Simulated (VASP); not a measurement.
# CsBr (Pm-3m) in VASP: further runs, part 2 of 2

VASP 6.6.1.

### Step 6. Single point, PBE

INCAR

```
PREC = Accurate ; ENCUT = 350
EDIFF = 1E-6 ; ISMEAR = 0
SIGMA = 0.05 ; LREAL = False
LASPH = True ; NELM = 100
ALGO = Normal ; ISIF = 2
LWAVE = False ; LCHARG = False
GGA = PE ; NBANDS = 15
ADDGRID = False
```

KPOINTS

```
regular mesh
0
Gamma
  2 2 2
```

POSCAR

```
CsBr
1.0
    4.3256222200      0.0000000000      0.0000000000
    0.0000000000      4.3256222200      0.0000000000
    0.0000000000      0.0000000000      4.3256222200
Cs Br
1 1
Direct
    0.0000000000      0.0000000000      0.0000000000
    0.5000000000      0.5000000000      0.5000000000
```

Potentials or basis: VASP PAW PBE potentials, release 64 (Cs_sv, Br).

Command:

```
$ cat potpaw_PBE.64/Cs_sv/POTCAR potpaw_PBE.64/Br/POTCAR > POTCAR
$ mpirun -np 1 vasp_std > vasp.out
```

OUTCAR:

```text
PREC = Accurate
   ENCUT = 350
   EDIFF = 1E-6
   ISMEAR = 0
   LREAL = False
   LASPH = True
   NELM = 100
   ISIF = 2
   GGA = PE

 Found      4 irreducible k-points:

 Following reciprocal coordinates:
            Coordinates               Weight
  0.000000  0.000000  0.000000      1.000000
  0.500000  0.000000  0.000000      3.000000
  0.500000  0.500000  0.000000      3.000000
  0.500000  0.500000  0.500000      1.000000
   k-points           NKPTS =      4   k-points in BZ     NKDIM =      4   number of bands    NBANDS=     15
   number of dos      NEDOS =    301   number of ions     NIONS =      2
   total plane-waves  NPLWV =  21952
   dimension x,y,z NGX =    28 NGY =   28 NGZ =   28
   dimension x,y,z NGXF=    56 NGYF=   56 NGZF=   56
   ions per type =               1   1
   NGX,Y,Z   is equivalent  to a cutoff of  10.76, 10.76, 10.76 a.u.
   NGXF,Y,Z  is equivalent  to a cutoff of  21.52, 21.52, 21.52 a.u.
 SYSTEM =  unknown system
   PREC   = accura    normal or accurate (medium, high low for compatibility)
   ISTART =      0    job   : 0-new  1-cont  2-samecut
   ICHARG =      2    charge: 1-file 2-atom 10-const
   ISPIN  =      1    spin polarized calculation?
   LNONCOLLINEAR =      F non collinear calculations
   LSORBIT =      F    spin-orbit coupling
   LASPH  =      T    aspherical Exc in radial PAW
   ENCUT  =  350.0 eV  25.72 Ry    5.07 a.u.   6.60  6.60  6.60*2*pi/ulx,y,z
   NELM   =    100;   NELMIN=  2; NELMDL= -5     # of ELM steps
   EDIFF  = 0.1E-05   stopping-criterion for ELM
   LREAL  =      F    real-space projection
   EDIFFG = 0.1E-04   stopping-criterion for IOM
   NSW    =      0    number of steps for IOM
   IBRION =     -1    ionic relax: 0-MD 1-quasi-New 2-CG
   NFREE  =      0    steps in history (QN), initial steepest desc. (CG)
   ISIF   =      2    stress and relaxation
   ISYM   =      2    0-nonsym 1-usesym 2-fastsym
   POTIM  = 0.5000    time-step for ionic-motion
   TEBEG  =    0.0;   TEEND  =   0.0 temperature during run
   PSTRESS=    0.0 pullay stress
   NELECT =      16.0000    total number of electrons
   NUPDOWN=      -1.0000    fix difference up-down
   EMIN   =  10.00;   EMAX   =-10.00  energy-range for DOS
   EFERMI =   0.00;   METHOD = LEGACY
   ISMEAR =     0;   SIGMA  =   0.05  broadening in eV -4-tet -1-fermi 0-gaus
   EFERMI_NEDOS =   21; number of points for ismear=-14 and -15
   IALGO  =     38    algorithm
   IMIX   =      4    mixing-type and parameters
     AMIX     =   0.40;   BMIX     =  1.00
     AMIX_MAG =   1.60;   BMIX_MAG =  1.00
  volume/ion in A,a.u.               =      40.47       273.09
  Fermi-wavevector in a.u.,A,eV,Ry     =   0.953673  1.802181 12.374397  0.909493
  Thomas-Fermi vector in A             =   2.082350
   LORBIT       =      0    0 simple, 1 ext, 2 COOP (PROOUT), +10 PAW based schemes
   GGA     = PE    functional components
   LHFCALC =     F    Hartree Fock is set to
   AEXX    =    0.0000 exact exchange contribution
   IVDW    =     0    specifies the selected vdW correction
   LEPSILON=     F    determine dielectric tensor
   LRPA    =     F    only Hartree local field effects (RPA)
 non-spin polarized calculation
 Gauss-broadening in eV      SIGMA  =   0.05
  energy-cutoff  :      350.00
  volume of cell :       80.94
 maximum number of plane-waves:      1228
 NGX is ok and might be reduce to    28
   NGX = 13   NGY = 13   NGZ = 13

 number of electron      16.0000003 magnetization

 Free energy of the ion-electron system (eV)
  ---------------------------------------------------
  ext. energy  EPLUGINS =         0.00000000
  ---------------------------------------------------
  free energy    TOTEN  =        -5.86698355 eV

  energy without entropy =       -5.86698355  energy(sigma->0) =       -5.86698355

 E-fermi :  -0.1141     XC(G=0):  -7.9255

 val. band max:       -0.3380266374   @ k =   0.5000   0.5000   0.0000
 cond. band min:       4.0140493072   @ k =   0.0000   0.0000   0.0000
 fundamental gap:      4.3520759446
 Fermi energy:        -0.1141443139

 k-point     1 :       0.0000    0.0000    0.0000
  band No.  band energies     occupation
      1     -20.2639      2.00000
      2     -12.6545      2.00000
      3      -6.8697      2.00000
      4      -6.8697      2.00000
      5      -6.8697      2.00000
      6      -0.3503      2.00000
      7      -0.3503      2.00000
      8      -0.3503      2.00000
      9       4.0140      0.00000
     10       4.5227      0.00000
     11       4.5227      0.00000
     12       8.5989      0.00000
     13       8.5989      0.00000
     14       8.5989      0.00000
     15      11.5955      0.00000

 k-point     2 :       0.5000    0.0000    0.0000
  band No.  band energies     occupation
      1     -20.2165      2.00000
      2     -12.6675      2.00000
      3      -7.2292      2.00000
      4      -6.7752      2.00000
      5      -6.7752      2.00000
      6      -1.6276      2.00000
      7      -0.5417      2.00000
      8      -0.5417      2.00000
      9       5.4853      0.00000
     10       6.7729      0.00000
     11       7.2250      0.00000
     12       7.9492      0.00000
     13       8.3550      0.00000
     14       8.3550      0.00000
     15       9.2774      0.00000

 k-point     3 :       0.5000    0.5000    0.0000
  band No.  band energies     occupation
      1     -20.1754      2.00000
      2     -12.5563      2.00000
      3      -7.4101      2.00000
      4      -7.4101      2.00000
      5      -6.7154      2.00000
      6      -0.9197      2.00000
      7      -0.9197      2.00000
      8      -0.3380      2.00000
      9       4.8262      0.00000
     10       5.0756      0.00000
     11       6.7775      0.00000
     12       6.7775      0.00000
     13      10.5308      0.00000
     14      10.5385      0.00000
     15      10.5385      0.00000

 k-point     4 :       0.5000    0.5000    0.5000
  band No.  band energies     occupation
      1     -20.1367      2.00000
      2     -12.4840      2.00000
      3      -7.2470      2.00000
      4      -7.2470      2.00000
      5      -7.2470      2.00000
      6      -1.4717      2.00000
      7      -1.4717      2.00000
      8      -1.4717      2.00000
      9       7.7950      0.00000
     10       7.7950      0.00000
     11       7.7950      0.00000
     12       8.6369      0.00000
     13       8.6369      0.00000
     14       8.6369      0.00000
     15      10.7178      0.00000

------------------------ aborting loop because EDIFF is reached ----------------------------------------

  FORCE on cell =-STRESS in cart. coord.  units (eV):
  Direction    XX          YY          ZZ          XY          YZ          ZX
  --------------------------------------------------------------------------------------
  -------------------------------------------------------------------------------------
  Total        0.7076833      0.7076833      0.7076833     -0.0000000      0.0000000      0.0000000
  in kB       14.0088905     14.0088905     14.0088905     -0.0000000      0.0000000      0.0000000
  external PRESSURE =      14.0088905 kB  Pullay stress =       0.0000000 kB

 VOLUME and BASIS-vectors are now :
 -----------------------------------------------------------------------------
  energy-cutoff  :      350.00
  volume of cell :       80.94
      direct lattice vectors                 reciprocal lattice vectors
     4.325622220  0.000000000  0.000000000     0.231180614  0.000000000  0.000000000
     0.000000000  4.325622220  0.000000000     0.000000000  0.231180614  0.000000000
     0.000000000  0.000000000  4.325622220     0.000000000  0.000000000  0.231180614

 POSITION                                       TOTAL-FORCE (eV/Angst)
 -----------------------------------------------------------------------------------
      0.00000      0.00000      0.00000         0.000000      0.000000      0.000000
      2.16281      2.16281      2.16281         0.000000      0.000000      0.000000
 -----------------------------------------------------------------------------------
    total drift:                                0.000000      0.000000      0.000000

  FREE ENERGIE OF THE ION-ELECTRON SYSTEM (eV)
  ---------------------------------------------------
  free  energy   TOTEN  =        -5.8669835486 eV

  energy  without entropy=       -5.8669835485  energy(sigma->0) =       -5.86698355
```

OSZICAR:

```text
N       E                     dE             d eps       ncg     rms          rms(c)
DAV:   1     0.770834795307E+02    0.77083E+02   -0.54041E+03   120   0.681E+02
DAV:   2    -0.332404676412E+00   -0.77416E+02   -0.69100E+02   163   0.140E+02
DAV:   3    -0.612785329022E+01   -0.57954E+01   -0.57771E+01   162   0.428E+01
DAV:   4    -0.617039793786E+01   -0.42545E-01   -0.42543E-01   134   0.436E+00
DAV:   5    -0.617064233266E+01   -0.24439E-03   -0.24439E-03   169   0.331E-01    0.188E+00
DAV:   6    -0.590789139339E+01    0.26275E+00   -0.22072E-01   134   0.250E+00    0.109E+00
DAV:   7    -0.586317850914E+01    0.44713E-01   -0.14734E-01   148   0.195E+00    0.694E-01
DAV:   8    -0.586750513443E+01   -0.43266E-02   -0.19343E-02   120   0.779E-01    0.185E-01
DAV:   9    -0.586685749083E+01    0.64764E-03   -0.12622E-03   155   0.181E-01    0.970E-02
DAV:  10    -0.586698965604E+01   -0.13217E-03   -0.57736E-04   120   0.127E-01    0.317E-02
DAV:  11    -0.586698193760E+01    0.77184E-05   -0.34062E-05   141   0.296E-02    0.735E-03
DAV:  12    -0.586698340711E+01   -0.14695E-05   -0.44284E-06   134   0.139E-02    0.133E-03
DAV:  13    -0.586698354856E+01   -0.14145E-06   -0.18692E-07    81   0.262E-03
   1 F= -.58669835E+01 E0= -.58669835E+01  d E =-.229039E-10
```

Wall time 6 s (1 thread of AMD EPYC 7R43 (Zen 3), shared host); peak memory 0.11 GiB.

The run converged, but some of its settings lie outside the range that counts as converged, so its numbers aren't taken as properties of the crystal.

Results:

```yaml
Free_energy: -5.8670 eV
Pressure: 1.4 GPa
Band_gap_on_the_k_mesh: 4.35 eV, indirect (least direct gap 4.36 eV)
```

Caveat: the k mesh is coarse (spacing up to 0.73 Å⁻¹), so the values aren't converged; spin-orbit coupling is left out, which moves the levels of the heavy elements.

### Step 7. For comparison

An earlier run on the cell as given: functional PBE; potentials or basis VASP PAW PBE potentials, release 64 (Cs_sv, Br); cutoff 520 eV; k mesh 6 × 6 × 6; occupations fermi-dirac, width 0.05 eV; no spin polarisation.

- Pressure: 0.6 GPa
- Band gap on the k mesh: 4.41 eV, indirect (least direct gap 4.42 eV)

### Step 8. Summary

| task | level | cell | k mesh | cutoff (eV) | smearing | grid for exact exchange (PRECFOCK) | exchange at q = 0 | mesh quality | gap on the mesh (eV) | pressure (GPa) |
| --- | --- | --- | --- | --- | --- | --- | --- | --- | --- | --- |
| relaxation of cell and atoms | TPSSh | relaxed | 3 × 3 × 3 | 600 | gaussian 0.05 eV | Normal | truncated | coarse | 5.37 | 0.0 |
| single point | PBE | as given | 9 × 9 × 9 | 900 | gaussian 0.05 eV | - | - | not flagged | 4.42 | 0.7 |
| single point | PBE | as given | 6 × 6 × 6 | 520 | fermi-dirac 0.05 eV | - | - | not flagged | 4.41 | 0.6 |

Alike in all rows: potentials or basis VASP PAW PBE potentials, release 64 (Cs_sv, Br); no spin polarisation.

Caveats: some runs use coarse meshes; spin-orbit coupling is left out, which moves the levels of the heavy elements; the PAW data sets were made with another functional, which shifts forces and pressure a little (some runs); an odd mesh through Γ misses points on the zone boundary, where band edges often lie (some runs).

Total energies depend on the potentials used, so only differences within one code and one set of settings carry meaning.
